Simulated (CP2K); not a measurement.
# How the settings of CP2K move a run on TlBr

Simulated with CP2K 2026.2. This is a test of settings. The cell began as a database structure and was relaxed with r2SCAN+rVV10 in plane waves (unnamed code). All runs are without spin polarisation.

It is cubic, Fm-3m (No. 225); a = 6.603 Å in the conventional setting, 35.99 Å³ an atom. Tl is surrounded by 6 Br at 3.30 Å; Br is surrounded by 6 Tl at 3.30 Å.

The base run uses PBE in the SZV-MOLOPT-SR basis.

```
&GLOBAL
 PROJECT run
 RUN_TYPE ENERGY_FORCE
 PRINT_LEVEL LOW
&END GLOBAL
&FORCE_EVAL
 METHOD QS
 STRESS_TENSOR ANALYTICAL
 &DFT
  BASIS_SET_FILE_NAME BASIS_MOLOPT
  POTENTIAL_FILE_NAME GTH_POTENTIALS
  &QS
   EXTRAPOLATION USE_GUESS
  &END QS
  &MGRID
   CUTOFF 350
   REL_CUTOFF 50
  &END MGRID
  &XC
   &XC_FUNCTIONAL PBE
   &END XC_FUNCTIONAL
  &END XC
  &KPOINTS
   SCHEME MONKHORST-PACK 5 5 5
   SYMMETRY F
   FULL_GRID F
  &END KPOINTS
  &SCF
   ADDED_MOS 8
   EPS_SCF 1e-6
   MAX_SCF 80
   &DIAGONALIZATION
   &END DIAGONALIZATION
   &MIXING
    METHOD BROYDEN_MIXING
    ALPHA 0.3
   &END MIXING
   &SMEAR
    METHOD FERMI_DIRAC
    ELECTRONIC_TEMPERATURE [K] 232
   &END SMEAR
   &PRINT
    &ITERATION_INFO
    &END ITERATION_INFO
   &END PRINT
  &END SCF
  &PRINT
   &BAND_STRUCTURE
    FILE_NAME bands.bs
    ADDED_MOS 6
    &KPOINT_SET
     UNITS B_VECTOR
     SPECIAL_POINT 0.00000000 0.00000000 0.00000000
     NPOINTS 0
    &END KPOINT_SET
    &KPOINT_SET
     UNITS B_VECTOR
     SPECIAL_POINT 0.50000000 0.00000000 0.50000000
     NPOINTS 0
    &END KPOINT_SET
    &KPOINT_SET
     UNITS B_VECTOR
     SPECIAL_POINT 0.62500000 0.25000000 0.62500000
     NPOINTS 0
    &END KPOINT_SET
    &KPOINT_SET
     UNITS B_VECTOR
     SPECIAL_POINT 0.37500000 0.37500000 0.75000000
     NPOINTS 0
    &END KPOINT_SET
    &KPOINT_SET
     UNITS B_VECTOR
     SPECIAL_POINT 0.50000000 0.50000000 0.50000000
     NPOINTS 0
    &END KPOINT_SET
    &KPOINT_SET
     UNITS B_VECTOR
     SPECIAL_POINT 0.50000000 0.25000000 0.75000000
     NPOINTS 0
    &END KPOINT_SET
    &KPOINT_SET
     UNITS B_VECTOR
     SPECIAL_POINT 0.00000000 0.00000000 0.50000000
     NPOINTS 0
    &END KPOINT_SET
   &END BAND_STRUCTURE
  &END PRINT
 &END DFT
 &SUBSYS
  &CELL
   A 4.66929483 0.00000000 0.00000000
   B 2.33464741 4.04372794 0.00000000
   C 2.33464741 1.34790931 3.81246326
  &END CELL
  &COORD
   SCALED
   Tl -0.00000000 0.00000000 0.00000000
   Br 0.50000000 0.50000000 0.50000000
  &END COORD
  &KIND Tl
   BASIS_SET SZV-MOLOPT-SR-GTH
   POTENTIAL GTH-PBE
  &END KIND
  &KIND Br
   BASIS_SET SZV-MOLOPT-SR-GTH
   POTENTIAL GTH-PBE
  &END KIND
 &END SUBSYS
 &PRINT
  &STRESS_TENSOR
  &END STRESS_TENSOR
  &FORCES
  &END FORCES
 &END PRINT
&END FORCE_EVAL
```

Command: `cp2k.psmp -i run.inp`. It took 3 s on 2 threads of Arm Neoverse V2, on a shared host, peak memory 0.23 GiB.

It converged with a gap of 1.93 eV and a pressure of 2.79 GPa (positive in compression). Pressures on CP2K's grid carry noise of some tenths of a GPa.

Each further run moved one setting: ALPHA (mixing weight); XC_FUNCTIONAL (functional, with the PBE potentials kept); KPOINTS (Monkhorst-Pack mesh); EPS_SCF (SCF threshold). Changes are from the base run, which isn't itself converged in every setting; energies of another Hamiltonian, functional, basis or charge aren't compared, and those at a high electronic temperature are mostly its entropy term. CP2K's gap is over the listed points.

```tsv
setting	how it ended	gap change (eV)	energy change (meV/atom)	pressure change (GPa)	time (s)
ALPHA = 0.05	converged	0.00	0.0	0.00	3.4
XC_FUNCTIONAL = BP	converged	-0.03	–	-0.07	2.9
ALPHA = 0.6	converged	0.00	0.0	0.00	2.5
XC_FUNCTIONAL = PADE	converged	-0.35	–	-2.90	2.5
KPOINTS = 7x7x7	converged	0.00	0.9	0.03	4
EPS_SCF = 1e-2 (poor on purpose)	converged	0.00	0.0	-0.01	1.8
```

ALPHA = 0.05 changes nothing that matters here. ALPHA = 0.6 changes nothing that matters here. KPOINTS = 7x7x7 changes nothing that matters here. EPS_SCF = 1e-2 changes nothing that matters here.

Spin-orbit coupling is left out; in compounds of Pb, Bi, Tl or Hg it can lower a gap by up to about 1 eV, split its edges or invert the bands.
